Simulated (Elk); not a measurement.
**Ca: equation of state with PBE**

The system is Ca.

```
Ca
1.0
     0.00000    2.79420    2.79420
     2.79420    0.00000    2.79420
     2.79420    2.79420    0.00000
Ca
1
Direct
  0.00000 0.00000 0.00000
```

```
Program                                   : Elk 11.2.3 (patched build)
Task                                      : equation of state
Functional                                : PBE
Potentials or basis                       : APW+lo with extra local orbitals
rgkmax                                    : 8
k mesh                                    : 8 × 8 × 8
Occupations                               : fermi-dirac, width 0.05 eV
Spin                                      : no spin polarisation
Local orbitals added to the species files : ["Ca d"]
Muffin-tin radii                          : Ca 2.4 bohr
gmaxvr                                    : 16
lmaxapw                                   : 10
lmaxo                                     : 8
nrmtscf                                   : 1.5
nxlo                                      : 2
lorbcnd                                   : yes
nempty                                    : 8
epspot                                    : 1e-06
epsengy                                   : 1e-05
maxscl                                    : 120
tforce                                    : yes
```

- Equilibrium volume: 42.18 Å³/atom (rough: see the caveat)
- Bulk modulus: 18.8 GPa (rough)

Energy against volume, from the lowest point:
```csv
volume (Å³/atom),energy (meV/atom)
41.014,1.75
41.886,0.07
42.759,0.00
43.632,2.54
44.504,6.55
45.377,11.82
46.250,18.67
```

All runs of the series together: 57 s on 2 threads of Arm Neoverse V2, with other jobs on the host.

Caveat: the basis is too light for moduli.
